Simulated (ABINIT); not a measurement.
The system is MgTe.

```
CELL_PARAMETERS angstrom
4.52000 0.00000 0.00000
-2.26000 3.91443 0.00000
0.00000 0.00000 7.33000
ATOMIC_POSITIONS crystal
Te 0.66667 0.33333 0.88500
Te 0.33333 0.66667 0.38500
Mg 0.66667 0.33333 0.50000
Mg 0.33333 0.66667 0.00000
```

Base run:

* Program: ABINIT 10.8.3 (patched build)
* Functional: LDA
* Potentials or basis: PseudoDojo NC SR LDA v0.4.1 standard
* Cutoff: 1143 eV
* k mesh: 5 × 5 × 3
* Occupations: fermi-dirac, width 0.05 eV
* Spin: no spin polarisation

Its results: band gap on the k mesh 2.31 eV, direct; pressure -0.1 GPa; largest force 0.221 eV/Å.

Problem. The run is repeated on the same cell with these changes: functional from LDA to PBE; potentials or basis from PseudoDojo NC SR LDA v0.4.1 standard to PseudoDojo NC SR PBE v0.4.1 standard; cutoff from 1143 eV to 1088 eV. What comes out?

Solution. Band gap on the k mesh 2.55 eV, direct; pressure 2.4 GPa; largest force 0.235 eV/Å.

Caveats: spin-orbit coupling is left out, which moves the levels of the heavy elements.

Wall-clock times with 4 atoms in the input: PBE single point, 2.3 min; LDA single point, 2.5 min. They ran on one thread of Arm Neoverse V1. Launch command: `abinit run.abi > log 2>&1`. This isn't a like-for-like benchmark. The hosts were shared with other jobs, which can slow a run.
